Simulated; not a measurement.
# Ta2Ni: rattling a relaxed structure

It was relaxed at this level from a cell as deposited in COD.

The calculation used DFT PBE, scalar-relativistic, plane waves, PAW. Settings: cutoff 420 eV, Γ-centred mesh 10×10×10 on the computed 6-atom cell, Gaussian smearing of 0.10 eV; no spin polarisation.

The cell below (6 atoms, space group I4/mcm (No. 140)) is relaxed within its symmetry.

```
CELL_PARAMETERS angstrom
-3.11536 3.11536 2.43305
3.11536 -3.11536 2.43305
3.11536 3.11536 -2.43305
ATOMIC_POSITIONS crystal
Ta 0.65874 0.15874 0.81747
Ta 0.15874 0.34126 0.50000
Ta 0.34126 0.84126 0.18253
Ta 0.84126 0.65874 0.50000
Ni 0.25000 0.25000 0.00000
Ni 0.75000 0.75000 0.00000
```

For the test a repeat of it with 12 atoms (edges 5.03, 5.03, 7.91 Å) was strained at random (σ = 1.5 % a component), the atoms were moved at random (σ = 0.10 Å), and all was relaxed again on a coarse 4×4×4 mesh (in the run’s order of axes) with 0.20 eV smearing, with no symmetry imposed.

These runs have no spin–orbit coupling, which can matter for Ta. Trial moments died out on the coarse mesh, so the last step has no spin; another magnetic start might hold.

Q: What happens?

A: It returns, within 1 meV/atom of the unmoved cell on that mesh and with the same symmetry when read at 0.1 Å (C2/c at 0.01 Å, so small strains and shifts remain). No instability shows in this cell; modes of other wave vectors, which need another repeat, aren't tested.

Wall-clock times with 6 to 12 atoms in the input, where recorded: PBE single point (2 runs), 12 to 16 s each; PBE cell relaxation (2 runs), 1.7 to 6.9 min each. They ran on one thread of Intel Xeon Platinum 8488C (Sapphire Rapids). Launch command: `dft run input.yaml --threads 1 --pin off --max-ram 2560MiB --backend cpu --events-out ev --progress --plain --runs-dir out`. This isn't a like-for-like benchmark. The hosts were shared, and the program was a development build.
